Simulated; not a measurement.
**BaMn2P2 (I4/mmm): which magnetic order lies lowest**

Which of a few magnetic orders of BaMn2P2 (I4/mmm) is lowest at one geometry?

Computed with an electronic-structure code (DFT PBE, scalar-relativistic, plane waves, PAW, unless a step's input says otherwise).

## (1) Starting point

It takes space group I4/mmm (No. 139, tetragonal). The conventional cell has a = 3.802 Å, b = 3.802 Å, c = 12.843 Å, α = 90.00°, β = 90.00°, γ = 90.00°. Ba (site symmetry 4/mmm) is surrounded by 8 P at 3.32 Å and 8 Mn at 3.73 Å and 4 Ba at 3.80 Å. Mn (site symmetry -4m2) is surrounded by 4 P at 2.28 Å. Around P (site symmetry 4mm) lie 4 Mn at 2.28 Å.

As a file:

```
Ba Mn P
1.0
    -1.90079    1.90079    6.42143
     1.90079   -1.90079    6.42143
     1.90079    1.90079   -6.42143
Ba Mn P
1 2 2
Direct
  0.00000 0.00000 0.00000
  0.75000 0.25000 0.50000
  0.25000 0.75000 0.50000
  0.34765 0.34765 0.00000
  0.65235 0.65235 0.00000
```

An earlier run at PBE left this cell at 18.560 Å³/atom and -0.02 GPa (6×6×6 mesh).

## (2) Antiferromagnetic, in the cell as typed

input.yaml reads:

```yaml
crystal:
  lattice:
    - [-1.9007874242, 1.9007874242, 6.4214258247]
    - [1.9007874242, -1.9007874242, 6.4214258247]
    - [1.9007874242, 1.9007874242, -6.4214258247]
  atoms:
    - { symbol: Ba, position: [0.0, 0.0, 0.0] }
    - { symbol: Mn, position: [0.75, 0.25, 0.5], spin: 3.5 }
    - { symbol: Mn, position: [0.25, 0.75, 0.5], spin: -3.5 }
    - { symbol: P, position: [0.3476484769, 0.3476484769, 0.0] }
    - { symbol: P, position: [0.6523515231, 0.6523515231, 0.0] }
basis:
  ecutwfc: 300
  ecutrho_ratio: 4
kpoints:
  mp_grid: { grid: [6, 6, 6] }
hamiltonian:
  xc: pbe
scf:
  occupations: { method: gaussian, width: 0.05 }
  lower_state_search: "off"
output:
  forces: true
  stress: true
  eigenvalues: true
  populations: true
magnetization:
  spin_polarized: true
```

Command:

```console
> dft run input.yaml --threads 2 --pin off --max-ram 5120MiB --backend cpu --events-out ev --progress --plain --runs-dir out
```

The program printed:

```text
Warning: basis.ecutwfc = 300 eV is below the records' recommended 420 eV, and the density's cutoff is lower with it unless basis.ecutrho_ratio is high enough to keep the records' density cutoff: compare with a run at a higher cutoff
Warning: basis.ecutrho_ratio = 4 (ecutrho = 1200 eV) is below the records' recommended 1680 eV
Warning: RAYON_NUM_THREADS=2 ignored (pool sized by the plan → 2); use --threads N
basis.fft_grid_basis auto: the FFT boxes are laid along the combinations [[1, 0, 1], [0, 1, 1], [0, 0, 1]] of the cell's own vectors, 3.802, 3.802 and 6.961 Å long. The dense box has 24×24×40 points. Along the cell's own vectors, as sized, it would have 40×40×40, 2.78 times as many. Of the 8 symmetry operations that the crystal satisfies within crystal.symmetry.tolerance (time reversal apart; of a slab, those that keep its plane) the dense box along the cell's own vectors carries 8, and the one as laid loses 6 of those. basis.fft_grid_basis: typed keeps the cell's own vectors: state it where this run's energies or levels are differenced outside the engine with another run's, or held beside a run that keeps those vectors.
Engine: dft, x86_64-unknown-linux-gnu
Pseudopotentials: kind: paw
Pseudopotential: Ba, paw, valence charge 10, recommended cutoff 420 eV (normal), Ba.paw
Pseudopotential: Mn, paw, valence charge 15, recommended cutoff 420 eV (normal), Mn.paw
Pseudopotential: P, paw, valence charge 5, recommended cutoff 420 eV (normal), P.paw
Functional definition: PBE
  parameter kappa = 0.804
  parameter beta = 0.06672455060314922
  exchange = pbe_x(kappa = kappa, mu = beta*pi^2/3)
  correlation = pbe_c(beta = beta)
Crystal: 5 atoms, lattice volume = 92.802 Å³
Basis set: ecut = 300 eV, 1103 PW (Γ), FFT grids on a1+a3, a2+a3, a3, exchange–correlation on 48×48×80 points (8 copies of the dense FFT grid, shifted against one another)
Bands: 35, of which v1, the nominal top of the filled ones, is band 25 counted from 1 (24 counted from 0)
Symmetry: 8 space group operations
Space group: I-4m2 (ITA 119), of the structure as read, at distance tolerance 4.5e-5 Å
Magnetic group: BNS 139.538 (UNI 1198), of the structure as read, at distance tolerance 4.5e-5 Å
k-points: 30 of 216 (time reversal used)
Non-local potential: Ba, projectors of the file, l = 0: 3, l = 1: 2, l = 2: 2, l = 3: 2
Non-local potential: Mn, projectors of the file, l = 0: 3, l = 1: 2, l = 2: 3, l = 3: 1
Non-local potential: P, projectors of the file, l = 0: 2, l = 1: 2, l = 2: 2
PAW form: soft (Blöchl's): semilocal exchange-correlation on the pseudo side does not see the compensation charge
PAW one-centre angular grid: Ba, 194 points (default); XC on 64 Gauss nodes
PAW one-centre angular grid: Mn, 590 points (default); XC on 64 Gauss nodes
PAW one-centre angular grid: P, 110 points (default); XC on 64 Gauss nodes
Initial density: superposition of atomic densities (chi_scale 0.1, normalization cell, long waves kept (reshape's long-wave potential 0.04 eV rms))
Starting moments: Σ|m| = 7 μB on 2 of 5 sites
Starting magnetic order: antiferromagnet; an inversion exchanges its spin sublattices: spin-degenerate at every k-point
Initial wavefunctions: pseudopotential atomic-orbital guess
Functional: x = pbe(κ = 0.804, μ = 0.2195149727645171), c = pbe(β = 0.06672455060314922)
iter 1 solved again at ethr=2.88e-3 eV; its pass at ethr=3.10e-3 eV (dr2=1.44e0 eV) is discarded
SCF iter   1: F=—  HF=-15262.060941 eV  |F-HF|=—  |Δ(HF+E_count)|=         —  Δρ=2.93e-2 (↑2.93e-2 ↓2.93e-2)  dr2=1.62e0  dr2_m=4.44e-1  M=-0.000 μB ∫|m|=6.171 μB  β_m=0.30  ethr=2.88e-3  ⟨swp⟩=1.4  Hψ=13498  notcnv=0
Mixer restart at iter 1: flushing history
preconditioner: auto → Kerker (q_TF=auto, 2.461 Å⁻¹)  [metal: Δε(μ)=0.021 eV  Ē_g=8.655 eV  σ=0.050 eV  W_gap=0.23  n_scr=24 (ndim 8)  ℏωp=21.8 eV  f_vac=0.000  D(μ)=2.60/eV (n_scr^D=20)]
spin=Collinear: Kerker preconditioning applied to the charge; magnetization (m = ρ↑ − ρ↓) channel mixes plain (no charge-response kernel on spin).
spin-set hold released at iteration 1 (the charge has settled, or the pull on large starting moments outlasts its swing): the magnetisation degrees of freedom join the quasi-Newton model from the next iteration; the mixer history was flushed
SCF iter   2: F=—  HF=-15261.952212 eV  |F-HF|=—  |Δ(HF+E_count)|=   1.09e-1  Δρ=2.02e-2 (↑2.02e-2 ↓2.02e-2)  dr2=4.63e-1  dr2_m=2.42e-1  M=0.000 μB ∫|m|=6.064 μB  β_m=0.41  ethr=2.88e-3  ⟨swp⟩=2.7  Hψ=3107  notcnv=0
preconditioner: auto → Resta (q_TF=auto, 2.461 Å⁻¹)  ε∞=7.4  [insulator: Δε(μ)=0.069 eV  Ē_g=8.598 eV  σ=0.050 eV  W_gap=0.67  n_scr=24 (ndim 8)  ℏωp=21.8 eV  f_vac=0.000  D(μ)=1.58/eV (n_scr^D=10)  ε∞_Penn≈7.4]
spin=Collinear: Resta preconditioning applied to the charge; magnetization (m = ρ↑ − ρ↓) channel mixes plain (no charge-response kernel on spin).
SCF iter   3: F=—  HF=-15261.959007 eV  |F-HF|=—  |Δ(HF+E_count)|=   6.79e-3  Δρ=1.54e-2 (↑1.54e-2 ↓1.54e-2)  dr2=1.87e-1  dr2_m=1.64e-1  M=0.000 μB ∫|m|=5.969 μB  β_m=0.37  ethr=9.25e-4  ⟨swp⟩=2.0  Hψ=2931  notcnv=0  defer=234
SCF iter   4: F=—  HF=-15261.985254 eV  |F-HF|=—  |Δ(HF+E_count)|=   2.62e-2  Δρ=8.92e-3 (↑8.91e-3 ↓8.92e-3)  dr2=3.83e-2  dr2_m=6.04e-2  M=-0.000 μB ∫|m|=5.776 μB  β_m=0.85  ethr=3.75e-4  ⟨swp⟩=3.0  Hψ=3222  notcnv=0  defer=234
SCF iter   5: F=—  HF=-15262.010009 eV  |F-HF|=—  |Δ(HF+E_count)|=   2.48e-2  Δρ=2.78e-3 (↑2.78e-3 ↓2.71e-3)  dr2=1.61e-2  dr2_m=2.30e-3  M=0.000 μB ∫|m|=5.445 μB  β_m=0.93  ethr=7.67e-5  ⟨swp⟩=2.9  Hψ=3357  notcnv=0  defer=234
SCF iter   6: F=—  HF=-15262.009583 eV  |F-HF|=—  |Δ(HF+E_count)|=   4.26e-4  Δρ=1.32e-3 (↑7.04e-4 ↓1.32e-3)  dr2=4.02e-3  dr2_m=1.41e-4  M=-0.003 μB ∫|m|=5.355 μB  β_m=0.96  ethr=3.23e-5  ⟨swp⟩=2.0  Hψ=2971  notcnv=0  defer=234
SCF iter   7: F=—  HF=-15262.012583 eV  |F-HF|=—  |Δ(HF+E_count)|=   3.00e-3  Δρ=4.20e-3 (↑4.20e-3 ↓3.57e-3)  dr2=6.53e-2  dr2_m=2.24e-4  M=0.019 μB ∫|m|=5.336 μB  β_m=0.58  ethr=8.03e-6  ⟨swp⟩=2.0  Hψ=2932  notcnv=0  defer=228  recentre
SCF iter   8: F=—  HF=-15262.009461 eV  |F-HF|=—  |Δ(HF+E_count)|=   3.12e-3  Δρ=2.07e-4 (↑2.07e-4 ↓1.58e-4)  dr2=1.32e-4  dr2_m=2.54e-6  M=-0.000 μB ∫|m|=5.321 μB  β_m=0.74  ethr=8.03e-6  ⟨swp⟩=2.2  Hψ=3113  notcnv=0  defer=227
SCF iter   9: F=—  HF=-15262.009496 eV  |F-HF|=—  |Δ(HF+E_count)|=   3.46e-5  Δρ=5.65e-5 (↑5.18e-5 ↓5.65e-5)  dr2=6.11e-6  dr2_m=9.37e-7  M=0.000 μB ∫|m|=5.325 μB  β_m=0.87  ethr=2.63e-7  ⟨swp⟩=2.6  Hψ=2959  notcnv=0  defer=222
SCF iter  10: F=—  HF=-15262.009495 eV  |F-HF|=—  |Δ(HF+E_count)|=   2.59e-7  Δρ=2.77e-5 (↑2.70e-5 ↓2.77e-5)  dr2=2.95e-6  dr2_m=5.01e-8  M=0.000 μB ∫|m|=5.323 μB  β_m=0.94  ethr=1.22e-8  ⟨swp⟩=2.0  Hψ=2882  notcnv=0  defer=222
iter 11 met the thresholds in force, and the SCF goes on: an eigenvalue changes by 1.14 meV, over its tolerance of 0.50 meV (output.eigenvalues, Limitations)
SCF iter  11: F=-15262.009495 eV  HF=-15262.009495 eV  |F-HF|=3.01e-8  |Δ(HF+E_count)|=   1.31e-7  Δρ=3.85e-6 (↑3.56e-6 ↓3.85e-6)  dr2=4.87e-8  dr2_m=3.00e-10  M=0.000 μB ∫|m|=5.323 μB  β_m=0.96  ethr=2.00e-10  ⟨swp⟩=10.8  Hψ=12065  notcnv=0
iter 12 met the thresholds in force, and the SCF goes on: an eigenvalue changes by 0.86 meV, over its tolerance of 0.50 meV (output.eigenvalues, Limitations)
SCF iter  12: F=-15262.009495 eV  HF=-15262.009495 eV  |F-HF|=2.38e-8  |Δ(HF+E_count)|=   3.89e-9  Δρ=2.78e-6 (↑2.57e-6 ↓2.78e-6)  dr2=2.63e-8  dr2_m=3.36e-10  M=0.000 μB ∫|m|=5.323 μB  β_m=1.00  ethr=9.74e-11  ⟨swp⟩=2.3  Hψ=5752  notcnv=0
Mixer restart at iter 12: flushing history
SCF iter  13: F=-15262.009493 eV  HF=-15262.009496 eV  |F-HF|=2.29e-6  |Δ(HF+E_count)|=   1.96e-7  Δρ=2.29e-5 (↑2.10e-5 ↓2.29e-5)  dr2=2.41e-6  dr2_m=3.30e-9  M=0.000 μB ∫|m|=5.323 μB  β_m=1.00  ethr=5.25e-11  ⟨swp⟩=2.5  Hψ=3485  notcnv=0  κ⁻¹=1.0e0(r=1)
SCF iter  14: F=-15262.009495 eV  HF=-15262.009495 eV  |F-HF|=4.67e-7  |Δ(HF+E_count)|=   1.73e-7  Δρ=1.06e-5 (↑1.06e-5 ↓1.04e-5)  dr2=4.93e-7  dr2_m=1.41e-9  M=-0.000 μB ∫|m|=5.323 μB  β_m=1.00  ethr=5.25e-11  ⟨swp⟩=2.4  Hψ=3409  notcnv=0  κ⁻¹=3.7e-2(r=2)
SCF iter  15: F=-15262.009495 eV  HF=-15262.009495 eV  |F-HF|=8.09e-9  |Δ(HF+E_count)|=   2.46e-8  Δρ=1.27e-6 (↑1.27e-6 ↓9.27e-7)  dr2=8.76e-9  dr2_m=3.48e-11  M=0.000 μB ∫|m|=5.323 μB  ethr=5.25e-11  ⟨swp⟩=2.0  Hψ=5825  notcnv=0
SCF 1 converged in 15 iterations: F = -15262.009495 eV  dr2 = 8.76e-9
SCF converged after 15 iterations
an eigenvalue changed by more than its tolerance at an iteration that met the thresholds in force, so the SCF went on 2 times, its first undamped step at iteration 12: the last check found none over its tolerance
Magnetization: 0.0000 μB (25.0000 up, 25.0000 down)
Absolute magnetization: 5.3231 μB (∫|ρ↑−ρ↓|, with the PAW one-centre terms)
Spin contamination: 2.2210 ħ² per cell (⟨S²⟩ above its minimum at these occupations)
Per-site moments (μB) at R_I (Å): [(-2.6701262977865993e-7, 1.3714851979558484), (2.2507543612347294, 0.9393524209644862), (-2.2507288240087906, 0.9393524209644862), (-1.1372350897020014e-6, 0.9393524209644862), (-1.1372350896510621e-6, 0.9393524209644862)]
Free energy (F): -15262.009495 eV
Harris-Foulkes:  -15262.009495 eV  (|F-HF|=8.09e-9)
Internal energy: -15262.005869 eV  (E = F + TS)
E sigma→0 (E₀):  -15262.007682 eV
Entropy (-TS):   -0.003627 eV (-0.725 meV/atom)
Fermi energy:    12.319073 eV
--- Per-component energies (eV) ---
  E_band       = -519.562196
  E_kinetic    = 932.525267
  E_local      = -6527.565477  (includes V_loc(G=0)·N_el)
  E_nonlocal   = 614.639614
  E_hartree    = 2839.184914
  E_xc         = -524.197835
  E_vxc        = -555.959393  (∫ρ·V_xc dr)
  E_paw        = -8971.377975  (= ΣΔE_a)
  E_vpaw       = -661.567859  (= ΣTr[D̂ρ^β])
  E_aug_tail   = -0.000008  (compensation charges beyond the density's cutoff)
  E_ewald      = -3625.214369
  E_smearing   = -0.003627  (= −TS)
  E_closure    = 0.000000  (closes the sum)
  Σ components = -15262.009495   (vs F -15262.009495, Δ=0.00e0)
--- Forces (eV/Å), atoms counted from 1 ---
  atom   1  Ba     0.00000000     0.00000000    -0.00000000
  atom   2  Mn     0.00000000    -0.00000000    -0.00000000
  atom   3  Mn    -0.00000000     0.00000000     0.00000000
  atom   4  P     -0.00000000     0.00000000     0.65079495
  atom   5  P      0.00000000     0.00000000    -0.65079495
  max |Σ_I F_I| component: 1.11e-16 eV/Å
--- Stress (GPa, compression-positive) ---
        6.379754       0.000000       0.000000
        0.000000       6.379754       0.000000
        0.000000       0.000000       3.452389
  P = ⅓ Tr σ = 5.4040 GPa (54.040 kbar)
--- Band table (eV; the first three rows and the last of 60) ---
[... 4 lines left out ...]
--- Löwdin populations: 5 sites ---
  site symbol       q [e]    m [muB]
     0     Ba      8.3681     0.0000
     1     Mn     14.5867     2.5163
     2     Mn     14.5867    -2.5163
     3      P      5.7670    -0.0000
     4      P      5.7670    -0.0000
  spilling = 0.018488 (of n_electrons = 50.000000)
```

Wall time 5.8 s (2 threads of Intel Xeon 6975P-C (Granite Rapids), shared host); peak memory 0.45 GiB.

In short: volume 18.560 Å³/atom, pressure 5.40 GPa, no gap, moments in the atoms' spheres Mn 2.25, -2.25 μB.

In this order, neighbours among magnetic atoms: 0 of 4 parallel, 4 of 4 parallel (shell by shell, nearest first).

(Continued in part 2 of 4.)
